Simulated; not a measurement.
## HgBr (Kuzminite) under changes of volume

One of the cells (30.185 Å³/atom); the others are scaled copies at fixed shape and fractional positions:

```
Hg Br
1.0
    -2.33000    2.33000    5.56000
     2.33000   -2.33000    5.56000
     2.33000    2.33000   -5.56000
Hg Br
2 2
Direct
  0.88400 0.88400 0.00000
  0.11600 0.11600 0.00000
  0.65300 0.65300 0.00000
  0.34700 0.34700 0.00000
```

- Program: an electronic-structure code
- Functional: LDA
- Potentials or basis: all-electron LAPW, scalar-relativistic
- Cutoff: 299 eV (chosen from the basis error)
- Basis error allowed: 0.002 eV/atom
- k mesh: 8 × 8 × 8
- Occupations: fermi-dirac, width 0.05 eV
- Spin: no spin polarisation

```tsv
volume (Å³/atom)	energy over the lowest point (meV/atom)	pressure (GPa)	gap on the mesh (eV)	largest force (eV/Å)
28.374	0.00	0.3	2.00	0.154
28.977	0.65	-0.6	1.96	0.101
29.581	4.73	-1.5	1.92	0.091
30.185	11.81	-2.2	1.87	0.198
30.788	21.51	-2.9	1.83	0.295
31.392	33.49	-3.5	1.79	0.384
31.996	?	?	?	?
```

**Question.** What does the run at 31.996 Å³/atom give?

**Answer.** Energy over the lowest point 47.48 meV/atom; pressure -3.9 GPa; gap on the mesh 1.75 eV; largest force 0.465 eV/Å.

Worked out: A Birch-Murnaghan fit of order 3 (a polynomial in V^(-2/3)) to the other rows has its minimum at 28.57 Å³/atom with B0 = V·E''(V) = 47 GPa and B' = 5.4 at fixed shape and positions, which overstates the stiffness. It gives 47.47 meV/atom at 31.996 Å³/atom, against the run's 47.48, and -dE/dV = -3.9 GPa, against -3.9. A straight line through the other rows of the gap, of slope -2.11 eV per unit of ln V, extrapolates to 1.75 eV, against the run's 1.75.

Energies are extrapolated to zero smearing.

Caveats: spin-orbit coupling is left out, which moves the levels of the heavy elements.

A mesh can miss the band edges.

Run times: 7 timed runs behind this (LDA single point; inputs of 4 atoms) took 86 to 91 s of wall time each (median 88 s), on 2 threads of Arm Neoverse V1. Launch command: `dft run input.yaml --threads 2 --pin off --max-ram 8192MiB --backend cpu --events-out ev --progress --plain --runs-dir out`. The hosts were shared with other jobs. The program was a development build.
